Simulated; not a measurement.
BaMn2Sb2:

```
Ba Sb Mn
1.0
    -2.26515    2.26515    6.47191
     2.26515   -2.26515    6.47191
     2.26515    2.26515   -6.47191
Ba Sb Mn
1 2 2
Direct
  0.00000 0.00000 0.00000
  0.36377 0.36377 0.00000
  0.63623 0.63623 0.00000
  0.25000 0.75000 0.50000
  0.75000 0.25000 0.50000
```

The cell is a database's computed one.

Base run:

- Program: an electronic-structure code
- Functional: PBE
- Potentials or basis: built-in PAW
- Cutoff: 420 eV (not typed: the program's choice for these potentials)
- k mesh: 7 × 7 × 7
- Occupations: fermi-dirac, width 0.05 eV
- Spin: collinear spin, ferromagnetic start
- Starting moments: [0.0, 0.0, 0.0, 4.0, 4.0] μB
- Fixed moment: 8 μB

Its results: pressure 0.8 GPa; site moments Ba +0.07; Sb -0.04; Mn +3.68 μB; largest force 0.128 eV/Å.

Problem. After a change of settings the same cell gave: pressure -5.8 GPa; site moments Ba -0.08; Sb -0.12; Mn +2.28 μB; largest force 0.709 eV/Å. Which change was it?
A. fixed moment from 8 μB to 4 μB; moments at the start from [0.0, 0.0, 0.0, 4.0, 4.0] to [0.0, 0.0, 0.0, 2.0, 2.0]
B. fixed moment from 8 μB to 16 μB; moments at the start from [0.0, 0.0, 0.0, 4.0, 4.0] to [0.0, 0.0, 0.0, 8.0, 8.0]
C. fixed moment from 8 μB to 2 μB; moments at the start from [0.0, 0.0, 0.0, 4.0, 4.0] to [0.0, 0.0, 0.0, 1.0, 1.0]
D. fixed moment from 8 μB to 6 μB; moments at the start from [0.0, 0.0, 0.0, 4.0, 4.0] to [0.0, 0.0, 0.0, 3.0, 3.0]

Solution. A.

Caveats: the total moment is fixed, so each spin has its own Fermi level; only a ferromagnetic start was run, and an antiferromagnetic order may lie lower in energy; the thresholds are loose for stress.

Time and hardware: 7 timed runs behind this (PBE single point; inputs of 5 atoms) needed 18 to 34 s of wall time each (median 23 s), on 2 threads of Arm Neoverse V2. Launch command: `dft run input.yaml --threads 2 --pin off --max-ram 5632MiB --backend cpu --events-out ev --progress --plain --runs-dir out`. The hosts were shared with other jobs. The program was a development build.
